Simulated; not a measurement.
# LaMg₃, space group Fm-3m: an equation of state with a fit

Computed with the DFT code, driven from Python.

At the Python prompt:
```pycon
>>> import dft as az
>>> import numpy as np
>>> from scipy.optimize import curve_fit
>>> CUTOFF = 500
>>> KMESH = (6, 6, 6)
>>> VECTORS = np.array([
...     [0.0, 3.7465, 3.7465],
...     [3.7465, 0.0, 3.7465],
...     [3.7465, 3.7465, 0.0],
... ])
>>> SITES = [
...     ("La", [0.0, 0.0, 0.0]),
...     ("Mg", [0.5, 0.5, 0.5]),
...     ("Mg", [0.25, 0.25, 0.25]),
...     ("Mg", [0.75, 0.75, 0.75]),
... ]
>>> def crystal_on(cell):
...     crystal = az.Crystal(lattice=az.Lattice.of(cell))
...     for symbol, position in SITES:
...         crystal = crystal.atom(symbol, position)
...     return crystal
...
>>> def vinet(v, e0, v0, b0, b1):
...     eta = (v / v0) ** (1 / 3)
...     return e0 + 2 * b0 * v0 / (b1 - 1) ** 2 * (2 - (5 + 3 * b1 * (eta - 1) - 3 * eta) * np.exp(-1.5 * (b1 - 1) * (eta - 1)))
...
>>> # uniform scaling of the cell
>>> volumes, energies = [], []
>>> for scale in np.linspace(0.92, 1.08, 7):
...     cell = VECTORS * scale ** (1 / 3)
...     base = (
...         crystal_on(cell).calculation()
...         .functional(az.Functional.PBE)
...         .pseudopotentials("paw")
...         .occupations(az.OccupationsMethod.FERMI_DIRAC, width=50 * az.meV)
...         .basis(CUTOFF)
...         .kpoints(*KMESH)
...     )
...     summary = base.run().report
...     volumes.append(abs(np.linalg.det(cell)) / len(SITES))
...     energies.append(summary["free_energy_ev"] / len(SITES))
...     print(f"V = {volumes[-1]:8.4f} A^3/atom  F = {energies[-1]:.5f} eV/atom")
...
V =  24.1900 A^3/atom  F = -3005.49208 eV/atom
V =  24.8911 A^3/atom  F = -3005.50605 eV/atom
V =  25.5923 A^3/atom  F = -3005.51424 eV/atom
V =  26.2934 A^3/atom  F = -3005.51735 eV/atom
V =  26.9946 A^3/atom  F = -3005.51599 eV/atom
V =  27.6957 A^3/atom  F = -3005.51069 eV/atom
V =  28.3969 A^3/atom  F = -3005.50194 eV/atom
>>> guess = (min(energies), volumes[int(np.argmin(energies))], 0.5, 4.5)
>>> (e0, v0, b0, b1), _ = curve_fit(vinet, np.array(volumes), np.array(energies), p0=guess, maxfev=20000)
>>> print(f"Vinet fit: V0 = {v0:.4f} A^3/atom, B0 = {160.21766 * b0:.1f} GPa, B1 = {b1:.2f}")
Vinet fit: V0 = 26.4169 A^3/atom, B0 = 37.6 GPa, B1 = 3.83
>>> print("largest residual", round(1000 * float(np.abs(vinet(np.array(volumes), e0, v0, b0, b1) - energies).max()), 3), "meV/atom")
largest residual 0.001 meV/atom
```

A third-order Birch-Murnaghan fit through the 7 points (the script's own form differs a little) has its minimum at 26.42 Å³ an atom, 0.5 % above the typed cell, with a bulk modulus of 38 GPa and dB/dP = 3.8. From that minimum the energy rises by 25.3 meV an atom on the compressed side and 15.5 meV on the expanded side.

Total energies depend on the potentials; only differences at equal settings carry meaning. For a metal this k-point mesh is coarse: on a finer one energies can move by several to tens of meV an atom and pressures by half a GPa or more, differences at one mesh by less. The starting cell is as deposited in a crystallographic database; the results hold for this polymorph, which needn't be the stable one. Timing: 25 s on 1 thread of Arm Neoverse N1 (shared host), peak memory 0.48 GiB.

(Lines on the test bed's own set-up are left out of the output.)
